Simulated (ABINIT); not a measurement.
CaSi2:

```
Ca Si
1.0
     3.85000    0.00000    0.00000
    -1.92500    3.33420    0.00000
     0.00000    0.00000    5.20000
Ca Si
1 2
Direct
  0.00000 0.00000 0.00000
  0.66667 0.33333 0.60000
  0.33333 0.66667 0.40000
```

Measurements of this composition are mostly on another form, of space group No. 166.

Base run:

```yaml
Program: ABINIT 10.8.3 (patched build)
Functional: SOGGA
Potentials_or_basis: JTH PAW PBE v2.0
Cutoff: 517 eV
k_mesh: 8 × 8 × 5
Occupations: fermi-dirac, width 0.05 eV
Spin: no spin polarisation
```

Its results: band gap on the k mesh none (metal or under the smearing width); pressure -3.7 GPa; largest force 0.904 eV/Å.

After a change of settings the same cell gave: band gap on the k mesh none (metal or under the smearing width); pressure -3.0 GPa; largest force 0.855 eV/Å. Which change was it?
A. functional from SOGGA to PBE; k mesh from 8 × 8 × 5 to 10 × 10 × 6
B. functional from SOGGA to WC
C. functional from SOGGA to PBE; k mesh from 8 × 8 × 5 to 3 × 3 × 2
D. functional from SOGGA to PBE

B.

Caveats: the PAW data sets were made with another functional, which shifts forces and pressure a little.

Cost: 9 timed runs behind this (inputs of 3 atoms) needed 9.6 s to 3.5 min of wall time each (median 2 min), on one thread of Arm Neoverse V1 or Arm Neoverse V2. For example: PBE single point (3 runs), 9.6 to 60 s each; WC band structure, 2.5 min. The times give a sense of scale, and aren't a controlled comparison. The hosts were shared with other jobs, which can slow a run.
